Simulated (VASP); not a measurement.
The system is SiTe2.

```
CELL_PARAMETERS angstrom
3.80047 0.00000 0.00000
-1.90024 3.29130 0.00000
0.00000 0.00000 7.07909
ATOMIC_POSITIONS crystal
Te 0.66667 0.33333 0.22659
Te 0.33333 0.66667 0.77341
Si 0.00000 0.00000 0.00000
```

The cell comes from a database or a generator and needn't be the stable form of this composition.

```yaml
Program: VASP 6.6.1
Task: single point
Functional: PBE
Potentials_or_basis: VASP PAW PBE potentials, release 64 (Te, Si)
Cutoff: 900 eV
k_mesh: 10 × 10 × 5
Occupations: gaussian, width 0.02 eV
Spin: no spin polarisation
```

On this cell: pressure 0.7 GPa; largest force 0.227 eV/Å; band gap on the k mesh none (metal or under the smearing width).

The same run follows on a disturbed copy (grid = ENCUT=900 k=10x10x5 ISMEAR=0 SIGMA=0.02 PREC=Accurate EDIFF=1e-08 LREAL=False ADDGRID=False LASPH=True; atoms moved at random, drawn with an rms of 0.1 Å):

```
Te Si
1.0
     3.80047    0.00000    0.00000
    -1.90024    3.29130    0.00000
     0.00000    0.00000    7.07909
Te Si
2 1
Direct
  0.65794 0.34181 0.23037
  0.32667 0.64955 0.75994
  0.01525 0.97696 0.00103
```

Q: What does the disturbed cell give?

A: The energy (extrapolated to zero smearing) moves by +16.1 meV/atom; pressure -0.6 GPa; largest force 0.585 eV/Å; band gap on the k mesh none (metal or under the smearing width).

Forces on the atoms (eV/Å):
```
Te   0.229 -0.214 -0.005
Te   0.072  0.000  0.459
Si  -0.302  0.213 -0.454
```

Stress tensor (GPa, compression positive):
```
-0.49  0.09  0.40
 0.09 -0.24 -0.55
 0.40 -0.55 -0.98
```

Caveats: this functional lacks dispersion, which binds the layers, so the pressure and a relaxed spacing across them are unreliable (some runs).

Run times: of two timed runs behind this (PBE single point; inputs of 3 atoms), the shorter needed 2 min of wall time and the longer 8.8 min, on one MPI rank of Intel Xeon Platinum 8488C (Sapphire Rapids). Launch command: `mpirun -np 1 vasp_std > vasp.out`. The hosts were shared, so the times are rough.
